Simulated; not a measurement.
ZnNi as a strained film

Method: DFT r2SCAN, scalar-relativistic, plane waves, PAW. Run with 500 eV cutoff, 20×20×16 k-mesh, Gaussian smearing of 0.10 eV, no spin polarisation.

Starting point, cell and atoms relaxed:

```
Zn Ni
1.0
     2.69271    0.00000    0.00000
     0.00000    2.69271    0.00000
     0.00000    0.00000    3.18875
Zn Ni
1 1
Cartesian
  1.3464 1.3464 1.5944
  0.0000 0.0000 0.0000
```

The a-b plane is strained alike in both directions, as on a substrate, while c and the atoms relax within the symmetry that the strain leaves. Stress is positive in compression; energies are free energies at the smearing used, per atom. In a metal the modulus and the response of c depend on the k mesh and the smearing, and in simple metals such as Al they can be off by tens of per cent.

```
strain (%) c (Å)  σ in plane (GPa)  ΔE (meV/atom)
      -3.0  3.3438              3.81           8.09
      -2.0  3.2910              2.45           3.54
      -1.0  3.2388              1.23           0.84
      +0.0  3.1888             -0.01           0.00
      +1.0  3.1384             -1.02           0.81
      +2.0  3.0857             -1.73           2.81
      +3.0  3.0328             -2.29           5.68
```

Question: Get the biaxial modulus twice, from the stresses and from the energies of the innermost pair.

Answer: From stress: M = −Δσ/Δε = (1.23 − (-1.02)) / 0.020 = 113 GPa. Two in-plane directions each store σε/2, so the energy density is Mε²: M = (mean ΔE)/(V ε²) = 0.83 meV / (11.560 Å³ × 0.010²) × 0.16022 GPa Å³/meV = 115 GPa. The two agree.

Question: How well does Mε², with M from the stresses, predict the outermost points?

Answer: 7.3 meV predicted against 8.1 computed at -3.0 %; 7.3 meV predicted against 5.7 computed at +3.0 %. Compression costs more than stretching, the usual sign of bonds that stiffen as they shorten.

Question: How does c respond, and up to what thickness can a film with 1 % or 2 % misfit stay coherent on a thick substrate?

Answer: c answers with ε_c = −1.57 ε. In an isotropic solid that ratio is 2ν/(1 − ν), so ν = r/(2 + r) = 0.44. A film of thickness h stores Mε²h per area, 11.3 mJ/m² per nm at 1 %. The Matthews–Blakeslee balance for pure edge misfit dislocations, h = b/(8πf(1 + ν)) × (ln(h/b) + 1), with b taken as the in-plane vector a = 2.69 Å, solved by iteration, gives 2.4 nm at f = 1 % and 0.8 nm at 2 %. This is an isotropic estimate in which the moduli cancel; the real Burgers vector, glide system, anisotropy and slow kinetics can shift it by a factor of a few, mostly upward.

Wall times with 2 atoms in the input, where recorded: r2SCAN single point, 35 s on one thread of Arm Neoverse V2; r2SCAN cell relaxation (6 runs), 3.8 to 5.3 min each on one thread of Arm Neoverse V1. Launch command: `dft run input.yaml --threads 1 --pin off --max-ram 2560MiB --backend cpu --events-out ev --progress --plain --runs-dir out`. The times give a sense of scale, and aren't a controlled comparison. The hosts were shared with other jobs. The program was a development build.
